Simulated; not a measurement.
# Sn7GeO16: the cost of one run

Method: DFT PBEsol, scalar-relativistic, plane waves, PAW.

2 further runs of the same task are left out: 2 set aside as unsound or not needed.

### Step 1. The structure to begin with

The cell holds 24 atoms (GeO16Sn7): a = 6.744 Å, b = 6.744 Å, c = 8.001 Å, α = 114.92°, β = 114.92°, γ = 90.00°.

The coordinates of this cell stand in the input of its own run.

The host was relaxed before at PBEsol: a = 4.768 Å, b = 4.768 Å, c = 3.212 Å, α = 90.00°, β = 90.00°, γ = 90.00° (conventional cell), 12.174 Å³/atom.

Places, in fractions of the supercell: Ge in place of Sn at (0.625, 0.125, 0.250). The start keeps the symmetry of the ideal site.

Earlier runs gave the host's free energy in this supercell, -56572.269 eV, its gap, 0.92 eV.

### Step 2. Charge 0, atoms relaxed

Input file input.yaml:

```yaml
crystal:
  lattice:
    - [-4.7684401835, 4.7684401835, 0.0]
    - [-4.7684401835, -4.7684401835, 0.0]
    - [4.7684401835, 0.0, 6.42479141]
  atoms:
    - { symbol: Ge, position: [0.625, 0.125, 0.25] }
    - { symbol: Sn, position: [0.875, 0.375, 0.75] }
    - { symbol: Sn, position: [0.125, 0.625, 0.25] }
    - { symbol: Sn, position: [0.375, 0.875, 0.75] }
    - { symbol: Sn, position: [0.0, 1.0, 0.0] }
    - { symbol: Sn, position: [0.25, 0.25, 0.5] }
    - { symbol: Sn, position: [0.5, 0.5, 0.0] }
    - { symbol: Sn, position: [0.75, 0.75, 0.5] }
    - { symbol: O, position: [0.9312544396, 0.125, 0.25] }
    - { symbol: O, position: [0.1812544396, 0.375, 0.75] }
    - { symbol: O, position: [0.4312544396, 0.625, 0.25] }
    - { symbol: O, position: [0.6812544396, 0.875, 0.75] }
    - { symbol: O, position: [0.3187455604, 0.125, 0.25] }
    - { symbol: O, position: [0.5687455604, 0.375, 0.75] }
    - { symbol: O, position: [0.8187455604, 0.625, 0.25] }
    - { symbol: O, position: [0.0687455604, 0.875, 0.75] }
    - { symbol: O, position: [0.5, 0.1937455604, 0.0] }
    - { symbol: O, position: [0.75, 0.4437455604, 0.5] }
    - { symbol: O, position: [0.0, 0.6937455604, 0.0] }
    - { symbol: O, position: [0.25, 0.9437455604, 0.5] }
    - { symbol: O, position: [0.5, 0.8062544396, 0.0] }
    - { symbol: O, position: [0.75, 0.0562544396, 0.5] }
    - { symbol: O, position: [0.0, 0.3062544396, 0.0] }
    - { symbol: O, position: [0.25, 0.5562544396, 0.5] }
  host:
    lattice:
      - [4.7684401835, 0.0, 0.0]
      - [0.0, 4.7684401835, 0.0]
      - [0.0, 0.0, 3.212395705]
    atoms:
      - { symbol: Sn, position: [0.5, 0.5, 0.5] }
      - { symbol: Sn, position: [0.0, 0.0, 0.0] }
      - { symbol: O, position: [0.1937455604, 0.8062544396, 0.5] }
      - { symbol: O, position: [0.8062544396, 0.1937455604, 0.5] }
      - { symbol: O, position: [0.3062544396, 0.3062544396, 0.0] }
      - { symbol: O, position: [0.6937455604, 0.6937455604, 0.0] }
basis:
  ecutwfc: 420
  xc_grid: 2
kpoints:
  mp_grid: { grid: [3, 3, 3], shift: [0.0, 0.0, 0.0] }
hamiltonian:
  xc: pbesol
scf:
  occupations: { method: gaussian, width: 0.02 }
output:
  forces: true
  stress: false
  eigenvalues: true
  charged_corrections: { defect_position: [0.625, 0.125, 0.25] }
  write_density: true
  write_potential: true
  elf: true
  volumetric_format: npy
relax:
  adjacent_minimum: "off"
  f_tol: 0.03
  max_steps: 40
```

On the command line:

```bash
dft run input.yaml --threads 8 --pin off --max-ram 16384MiB --backend cpu --events-out ev --progress --plain --runs-dir out
```

What time and memory should one allow on 8 threads of Arm Neoverse V2, shared host?

About 16 s, with a peak of 1.6 GiB.
